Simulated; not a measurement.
**HfOs: strain energy, fitted**

HfOs, Pm-3m, a = 3.261 Å. The structure is a COD entry; whether it is the stable form wasn't checked. The program: PBE, PAW, 420 eV, Γ-centred 14×14×14 mesh on 2 atoms, Gaussian smearing 0.10 eV; no spin polarisation. Series: biaxial strain in the a-b plane, c and atoms relaxed; x is the strain in per cent. y is the free energy over the unstrained cell, V0 = 17.333 Å³/atom.

```tsv
x (%)	y (meV/atom)
-4.5	103.63
-3.0	?
-1.5	11.48
0.0	0.00
1.5	11.01
3.0	42.86
4.5	93.59
```

Q: Fit y = c2 x² + c3 x³ to the other rows, turn c2 into a modulus, and predict the missing energy.

A: Least squares on the rows shown. y = 4.8760 x² − 0.054388 x³. In eV per unit strain² c2 is 48.76; M is the biaxial modulus (E = M V0 ε²): 48.76 × 160.2 / (17.333) = 451 GPa. At x = -3.0 the fit asked for gives 45.35 meV/atom. The run gave 46.82 meV/atom, so the fit is 1.47 meV/atom too low, 1.4 % of the span of the series, against an rms of 0.28 meV/atom on the fitted rows. With a term in x⁴ added, a fit to the same known rows predicts 45.89 meV/atom, which recovers part of the miss; the known rows don't hold the rest.

Spin–orbit coupling is left out, which can shift energies with elements as heavy as these.

Wall-clock times with 2 atoms in the input, where recorded: PBE single point, 5.6 s; PBE cell relaxation (6 runs), 67 to 81 s each. They ran on one thread (processor not recorded). The times give a sense of scale, and aren't a controlled comparison. The program was a development build.
